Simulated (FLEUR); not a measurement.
BiO: single point with r2SCAN

BiO:

```
Bi O
1.0
     1.99990    1.15464    3.12233
    -1.99990    1.15464    3.12233
     0.00000   -2.30928    3.12233
Bi O
1 1
Direct
  0.00727 0.00727 0.00727
  0.26773 0.26773 0.26773
```

The cell comes from a database or a generator and needn't be the stable form of this composition.

```
Program             : FLEUR MaX-R8.1 (later development tree)
Task                : single point
Functional          : r2SCAN
Potentials or basis : all-electron
Basis               : FLAPW
Kmax                : 4.39 1/bohr
k mesh              : 8 × 8 × 8
Occupations         : fermi-dirac, width 0.05 eV
Spin                : no spin polarisation
```

```
Band gap on the k mesh                                : none (metal or under the smearing width)
Valence electrons inside the program's atomic spheres : Bi 18.32; O 5.17 (radii Bi 2.53, O 1.64 bohr)
```

Levels at points of the mesh, in eV from the Fermi level:
```tsv
k point	band 10	band 11	band 12	band 13	band 14	band 15	band 16	band 17
(0.00, 0.00, 0.00)	-10.80	-4.70	-4.70	-4.44	2.19	2.19	2.49	5.61
(0.00, 0.00, 0.50)	-11.94	-5.22	-4.96	-4.85	0.16	2.59	2.94	6.90
(0.00, 0.50, 0.50)	-11.96	-6.08	-5.80	-2.96	-2.06	3.32	3.33	4.76
(0.50, 0.50, 0.50)	-11.52	-5.41	-5.23	-5.23	0.36	2.39	2.39	6.57
```

Core levels (eV from the Fermi level):
```tsv
atom	levels
1 Bi	1s1/2 -90524.2, 2s1/2 -16247.8, 2p1/2 -15606.9, 2p3/2 -13286.8, 3s1/2 -3919.5, 3p1/2 -3630.7, 3p3/2 -3111.2, 4s1/2 -897.6, 3d3/2 -2639.7, 3d5/2 -2529.6, 4p1/2 -772.1, 4p3/2 -644.1, 5s1/2 -154.3, 4d3/2 -440.5, 4d5/2 -416.6, 4f5/2 -152.4, 4f7/2 -146.9
2 O	1s1/2 -507.3
```

Run time: 3.4 min on 1 thread of Arm Neoverse V2, with other jobs on the host, peak memory 0.13 GiB.

Caveat: the meta-GGA is that of a development version, with a GGA for the radial functions and cores and without core tails; spin-orbit coupling is left out, which moves the levels of the heavy elements; an odd number of electrons without spin polarisation forces a metal; a magnetic or distorted state may lie lower.
